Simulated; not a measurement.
Method: DFT PBEsol, scalar-relativistic, plane waves, PAW. All cells share a 420 eV cutoff and Γ-centred k meshes spaced at most 0.3 Å⁻¹ (0.19 for metals, 2π included).

All energies are static (0 K, no zero-point motion). Larger cells and other orderings weren't all tried, so the list isn't exhaustive. The k mesh leaves about 4 meV/atom of noise in metals. No run is spin-polarised.

14 distinct structures were compared, and 2 of them are shown here.

Task: Order these relaxed structures of Mg by energy, lowest first, with the energy over the lowest of them.
A. Space group R-3m (No. 166), trigonal, a = 7.267 Å, c = 23.842 Å. Around Mg on Wyckoff site h (6 atoms of the primitive cell) lie 6 Mg at 2.96–3.29 Å; Mg on Wyckoff site h (6 atoms of the primitive cell) is coordinated by 6 Mg at 2.93–3.00 Å and 1 Mg at 3.29 Å.
B. Space group R-3m (No. 166), trigonal, a = 3.179 Å, c = 23.203 Å. Around Mg on Wyckoff site a (1 atom of the primitive cell) lie 12 Mg at 3.17–3.18 Å; Mg on Wyckoff site c (2 atoms of the primitive cell) has 12 Mg at 3.16–3.18 Å.

Result: B (0 meV/atom), A (445 meV/atom).

Run times: 28 of the runs behind this (PBEsol cell relaxation) took 2.3 s to 8.2 min of wall time each (median 34 s), on 1 to 4 threads of various AMD EPYC, Arm Neoverse and Intel Xeon processors (where recorded). Some hosts were shared with other jobs. The program was a development build.
